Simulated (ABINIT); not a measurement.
The system is HfTe2.

```
Hf Te
1.0
     3.99240    0.00000    0.00000
    -1.99620    3.45752    0.00000
     0.00000    0.00000    7.03236
Hf Te
1 2
Direct
  0.00000 0.00000 0.00000
  0.66667 0.33333 0.75270
  0.33333 0.66667 0.24730
```

The cell is a database's computed one.

Base run:

| Quantity | Value |
| --- | --- |
| Program | ABINIT 10.8.3 (patched build) |
| Functional | PBEsol |
| Potentials or basis | JTH PAW PBE v2.0 |
| Cutoff | 517 eV |
| k mesh | 8 × 8 × 4 |
| Occupations | fermi-dirac, width 0.05 eV |
| Spin | no spin polarisation |

Its results: band gap on the k mesh none (metal or under the smearing width); pressure -2.0 GPa; largest force 0.010 eV/Å.

Problem. The run is repeated on the same cell with these changes: functional from PBEsol to BLYP. What comes out?

Solution. Band gap on the k mesh none (metal or under the smearing width); pressure 3.9 GPa; largest force 0.371 eV/Å.

BLYP binds less tightly than PBEsol, so the same cell stands under more pressure.

Caveats: the PAW data sets were made with another functional, which shifts forces and pressure a little; spin-orbit coupling is left out, which moves the levels of the heavy elements; this functional lacks dispersion, which binds the layers, so the pressure and a relaxed spacing across them are unreliable.

Wall-clock times with 3 atoms in the input: PBEsol band structure, 2.1 min; BLYP band structure, 2.2 min. They ran on one thread of Arm Neoverse V1. Launch command: `abinit run.abi > log 2>&1`. The times give a sense of scale, and aren't a controlled comparison. The hosts were shared, so the times are rough.
